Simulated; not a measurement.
Mo4H2SeS8, a slab with vacuum:

```
S Mo Se H
1.0
     6.32600    0.00000    0.00000
    -3.16300    5.47848    0.00000
     0.00000    0.00000   22.47679
S Mo Se H
8 4 1 2
Direct
  0.66667 0.33333 0.35592
  0.66667 0.83333 0.35592
  0.16667 0.33333 0.35592
  0.16667 0.83333 0.35592
  0.66667 0.33333 0.48955
  0.66667 0.83333 0.48955
  0.16667 0.33333 0.48955
  0.16667 0.83333 0.48955
  0.33333 0.16667 0.42275
  0.33333 0.66667 0.42275
  0.83333 0.16667 0.42275
  0.83333 0.66667 0.42275
  0.08814 0.80522 0.63785
  0.91909 0.90815 0.62404
  0.16667 0.83333 0.57230
```

The cell isn't the ideal one: H2Se (tilted) over a top site of the (0 0 1) slab of MoS2, cut from the database cell, not relaxed.

A run of the program on this cell left the log below. Logs are shortened: lines on timing, memory, paths and dates and some standing lists are left out, and cuts for length are marked.

```text
Warning: RAYON_NUM_THREADS=4 ignored (pool sized by the plan → 4); use --threads N
Engine: dft, aarch64-unknown-linux-gnu
Pseudopotentials: kind: paw
Pseudopotential: S, paw, valence charge 6, recommended cutoff 420 eV (normal), S.paw
Pseudopotential: Mo, paw, valence charge 14, recommended cutoff 420 eV (normal), Mo.paw
Pseudopotential: Se, paw, valence charge 16, recommended cutoff 420 eV (normal), Se.paw
Pseudopotential: H, paw, valence charge 1, recommended cutoff 420 eV (normal), H.paw
Functional definition: PBE
[... 78 lines left out ...]
  atom  14  H      0.92858320    -0.35799592     0.15308274
  atom  15  H     -0.24631896    -0.03708515     1.06278761
  max |Σ_I F_I| component: 5.79e-5 eV/Å
--- Band table (eV; the first three rows and the last of 13) ---
  k-point 0: bands = ["-62.2259", "-62.1890", "-62.1819", "-62.1768", "-47.0744", "-47.0579", "-46.8876", "-46.8181", "-46.7877", "-36.6000", "-36.5963", "-36.5927", "-36.3989", "-36.3200", "-36.3120", "-36.3050", "-36.2788", "-36.2769", "-36.2738", "-36.1814", "-36.1812", "-15.7993", "-14.3064", "-13.9675", "-13.8385", "-13.8305", "-13.6579", "-13.5765", "-13.5674", "-12.7681", "-7.4961", "-7.4122", "-7.4050", "-7.3335", "-6.4441", "-6.3125", "-6.3063", "-6.0746", "-5.6606", "-5.6513", "-4.9070", "-4.8697", "-4.8681", "-4.8567", "-4.3892", "-4.3890", "-4.0168", "-3.1712", "-3.1698", "-3.1412", "-3.1222", "-3.0745", "-2.5600", "-2.5570", "-2.5327", "-2.5293", "-2.0470", "-2.0399", "-1.9033", "-1.1148", "-0.6781", "0.8365", "0.8397", "0.8404", "1.4034", "1.4103", "1.4281", "1.4286", "1.4324", "1.8333", "1.8354", "2.5758", "2.6263", "2.6568", "3.1983", "3.2098"]
  k-point 1: bands = ["-62.2221", "-62.1892", "-62.1855", "-62.1768", "-47.0744", "-47.0579", "-46.8876", "-46.8181", "-46.7877", "-36.5793", "-36.5711", "-36.5578", "-36.3909", "-36.3214", "-36.3190", "-36.3054", "-36.3008", "-36.2957", "-36.2680", "-36.2222", "-36.1903", "-15.6469", "-14.2799", "-14.0894", "-13.9225", "-13.8390", "-13.6936", "-13.6045", "-13.5573", "-12.7677", "-7.3481", "-7.2263", "-7.2166", "-7.1620", "-6.4616", "-6.4290", "-6.2069", "-5.9969", "-5.5560", "-5.5373", "-4.9701", "-4.7874", "-4.7444", "-4.7163", "-4.6516", "-4.2260", "-4.0897", "-3.7415", "-3.4025", "-3.1820", "-3.1735", "-3.0772", "-3.0608", "-2.7721", "-2.7255", "-2.3567", "-2.1764", "-1.9889", "-1.9318", "-1.2371", "-0.7113", "0.8327", "0.8742", "0.8756", "1.2580", "1.2855", "1.4203", "1.4282", "1.4722", "1.6493", "1.7045", "2.4708", "2.5567", "2.5697", "2.9638", "3.0686"]
  k-point 2: bands = ["-62.2130", "-62.1952", "-62.1887", "-62.1768", "-47.0744", "-47.0579", "-46.8876", "-46.8181", "-46.7877", "-36.5366", "-36.5252", "-36.4562", "-36.3706", "-36.3494", "-36.3428", "-36.3388", "-36.3272", "-36.3193", "-36.3049", "-36.2452", "-36.2134", "-15.2291", "-14.6507", "-14.1256", "-13.9324", "-13.8523", "-13.8313", "-13.6076", "-13.5401", "-12.7665", "-7.0741", "-6.8688", "-6.8295", "-6.7978", "-6.5889", "-6.5737", "-6.0754", "-5.4956", "-5.3851", "-5.2624", "-5.2469", "-4.9230", "-4.7403", "-4.7159", "-4.4804", "-4.4062", "-4.2050", "-4.1960", "-3.9079", "-3.7874", "-3.7789", "-3.2034", "-2.9379", "-2.8808", "-2.6329", "-2.3587", "-2.1642", "-2.0410", "-2.0268", "-1.7002", "-0.7819", "0.8387", "0.8439", "0.9465", "1.0425", "1.0643", "1.2679", "1.3829", "1.4733", "1.4846", "1.9574", "1.9864", "2.0048", "2.2925", "2.8222", "3.2506"]
  k-point 12: bands = ["-62.2149", "-62.1962", "-62.1842", "-62.1785", "-47.0744", "-47.0579", "-46.8876", "-46.8181", "-46.7877", "-36.5492", "-36.5120", "-36.5077", "-36.3762", "-36.3663", "-36.3344", "-36.3203", "-36.3051", "-36.2920", "-36.2783", "-36.2767", "-36.2100", "-15.3607", "-14.3692", "-14.2384", "-14.1067", "-13.8015", "-13.6889", "-13.6759", "-13.5027", "-12.7649", "-7.1393", "-6.9517", "-6.9174", "-6.8524", "-6.8205", "-6.1530", "-5.9371", "-5.8786", "-5.4703", "-5.3623", "-5.1406", "-4.9561", "-4.7442", "-4.6643", "-4.5403", "-4.4057", "-4.2214", "-3.9624", "-3.9343", "-3.7762", "-3.3579", "-3.3414", "-3.0962", "-2.7810", "-2.5800", "-2.2855", "-2.2824", "-2.0695", "-1.7639", "-1.5330", "-0.7230", "0.5681", "0.8327", "0.8591", "1.0927", "1.1395", "1.1957", "1.2007", "1.3621", "1.8990", "1.9941", "2.0427", "2.1741", "2.2227", "3.1258", "3.1570"]
```

Q: Write the input and the command behind it.

A: Single point with PBE, no spin polarisation. The files as run (others can give the same):

input.yaml
```yaml
crystal:
  lattice:
    - [6.3260014271, 0.0, 0.0]
    - [-3.1630007137, 5.4784779403, 0.0]
    - [0.0, 0.0, 22.476793365]
  atoms:
    - { symbol: S, position: [0.6666666667, 0.3333333333, 0.3559226563] }
    - { symbol: S, position: [0.6666666667, 0.8333333333, 0.3559226563] }
    - { symbol: S, position: [0.1666666667, 0.3333333333, 0.3559226563] }
    - { symbol: S, position: [0.1666666667, 0.8333333333, 0.3559226563] }
    - { symbol: Mo, position: [0.3333333333, 0.1666666667, 0.4227494863] }
    - { symbol: Mo, position: [0.3333333333, 0.6666666667, 0.4227494863] }
    - { symbol: Mo, position: [0.8333333333, 0.1666666667, 0.4227494863] }
    - { symbol: Mo, position: [0.8333333333, 0.6666666667, 0.4227494863] }
    - { symbol: S, position: [0.6666666667, 0.3333333333, 0.4895490734] }
    - { symbol: S, position: [0.6666666667, 0.8333333333, 0.4895490734] }
    - { symbol: S, position: [0.1666666667, 0.3333333333, 0.4895490734] }
    - { symbol: S, position: [0.1666666667, 0.8333333333, 0.4895490734] }
    - { symbol: Se, position: [0.0881430968, 0.8052192453, 0.6378486972] }
    - { symbol: H, position: [-0.0809124438, 0.9081545132, 0.6240388981] }
    - { symbol: H, position: [0.1666666667, 0.8333333333, 0.572301091] }
hamiltonian:
  xc: pbe
  pseudopotentials: { kind: paw }
kpoints:
  mp_grid: { grid: [5, 5, 1] }
scf:
  occupations: { method: fermi_dirac, width: 0.05 }
output:
  forces: true
  eigenvalues: true
efield:
  axis: 3
  dipole_correction: true
  ramp_width: 0.04
```

Potentials or basis: built-in PAW.
Launch:
```bash
$ dft run input.yaml --threads 4 --pin off --max-ram 11264MiB --backend cpu --events-out ev --progress --plain --runs-dir out
```

Caveat: odd divisions of the mesh miss points on the zone boundary, where band edges often lie, so the gap on the mesh can be too wide.

The PBE single point behind this (15 atoms in its input) took 30 s of wall time on 4 threads of Arm Neoverse V1, with a peak memory of 1.9 GiB. The host was shared, so the time is rough. The program was a development build.
